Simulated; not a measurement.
## Sr₂NCl: stationary points along a deformation path

All numbers below come from an electronic-structure code, DFT PBEsol, scalar-relativistic, plane waves, PAW. Settings: plane waves to 420 eV, k-mesh 9×9×9 (Γ-centred), Gaussian smearing 0.05 eV. No spin polarisation. Energies are free energies at this smearing, counted from the undisturbed cell; pressure is positive in compression.

The starting cell (as given, not relaxed at this level; it stands at -1.2 GPa, and it needn't be the usual structure):

```
Sr N Cl
1.0
     1.94430    1.12254    6.96590
    -1.94430    1.12254    6.96590
     0.00000   -2.24508    6.96590
Sr N Cl
2 1 1
Cartesian
  0.0000 0.0000 4.8232
  0.0000 0.0000 16.0745
  0.0000 0.0000 10.4489
  0.0000 0.0000 0.0000
```

At fixed volume and fractional coordinates, lengths along (0.000, 0.000, 1.000) are scaled against those across it; ρ is that ratio over its starting value. V = 22.805 Å³/atom. Δσ is the stress along the axis less the mean stress across it (compression positive).

```csv
ρ,ΔE (meV/atom),Δσ (GPa),space group
0.800,142.7,11.06,R-3m
0.850,83.9,9.27,R-3m
0.920,26.5,5.78,R-3m
0.960,7.9,3.36,R-3m
1.000,0.0,0.68,R-3m
1.050,5.2,-2.99,R-3m
1.100,27.0,-6.99,R-3m
1.200,120.0,-15.81,R-3m
1.300,275.6,-25.38,R-3m
```

**Question.** How does the stress give the slope of the energy, and where is the energy stationary?

**Answer.** Along the path d ln(length) is 2/3 d ln ρ on the axis and −1/3 d ln ρ across it, so dE/d ln ρ = −(2/3) V Δσ: the energy falls with ρ where Δσ is positive. Δσ vanishes or changes sign between ρ = 1.000 and 1.050, a minimum (near 1.01 by linear interpolation). Pairs of stationary points between two samples would go unseen, and could change a minimum read from distant neighbours into a maximum.

**Question.** Integrate that slope from ρ = 1 to 0.850 by the trapezoid rule.

**Answer.** With V/N in Å³ and 1 eV/Å³ = 160.2 GPa the slopes at ρ = 1.000, 0.960, 0.920, 0.850 are -65, -319, -548, -880 meV/atom per unit of ln ρ. The steps add 7.8 + 18.5 + 56.5 = 82.8 meV/atom, against 83.9 from the energies; the trapezoid rule misses the curvature of the slope within each step.

Forces appear on the atoms along this scan, and letting them relax would lower the energy and soften the response.

Cost: 9 of the runs behind this (PBEsol single point; inputs of 4 atoms) took 8.9 to 9.3 s of wall time each (median 9 s), on one thread (processor not recorded). The program was a development build.
